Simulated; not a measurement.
CoS: all-electron results

```yaml
crystal:
  lattice:
    - [3.34663, 0.00000, 0.00000]
    - [-1.67331, 2.89827, 0.00000]
    - [0.00000, 0.00000, 5.13878]
  atoms:
    - { symbol: Co, position: [0.00000, 0.00000, 0.50000] }
    - { symbol: Co, position: [0.00000, 0.00000, 0.00000] }
    - { symbol: S, position: [0.66667, 0.33333, 0.75000] }
    - { symbol: S, position: [0.33333, 0.66667, 0.25000] }
```

Atom numbers follow the list: Co1, Co2, S3, S4.

Conventional cell: a = 3.347 Å, b = 3.347 Å, c = 5.139 Å, α = 90.00°, β = 90.00°, γ = 120.00°. Co (atom 1) is surrounded by 6 S at 2.32 Å and 2 Co at 2.57 Å. Around S (atom 3) lie 6 Co at 2.32 Å.

The cell is the one relaxed in the Materials Project (mp-1274), not relaxed further here; entries there can be hypothetical.

Spin polarisation is left out, and whether a magnetic state lies lower isn't shown here.

Levels of theory: DFT, r2SCAN, all-electron LAPW, scalar-relativistic; DFT, r2SCAN, PAW with the program's default frozen-core files, scalar-relativistic.

For LAPW: a Γ-centred 14×14×8 k mesh, Fermi–Dirac smearing of 0.08 eV, basis error target 1 meV/atom, no spin polarisation. PAW takes a cutoff of 500 eV at this cell (files made with PBE, cores remade for this functional). The runs share mesh, smearing and spin set-up. Values come from LAPW unless marked.

```json
{
  "Pressure at this cell": "-1.84 GPa",
  "Bader charges (from the PAW run)": "Co1 +0.69, S3 -0.69 e",
  "Stress xx, yy, zz (compression positive)": "-3.34, -3.34, 1.17 GPa",
  "Volume per atom": "84.1 bohr³"
}
```

(1) Predict this quantity. Band gap.

(2) Give the computed value. Löwdin charges (with 0.44 e of the cell spilling out of the atomic basis, so their sizes and signs hang on that basis).

(3) Predict this quantity. Density of states at the Fermi level (0.2 eV bin).

Answers

(1) none: bands cross the Fermi level, a metal.

(2) Co1 0.57, S3 -0.35 e.

(3) 2.57 states/eV per cell.

Time and hardware: of two timed runs behind this (inputs of 4 atoms), the shorter needed 46 s of wall time and the longer 83 s, on one thread (processor not recorded). The program was a development build.
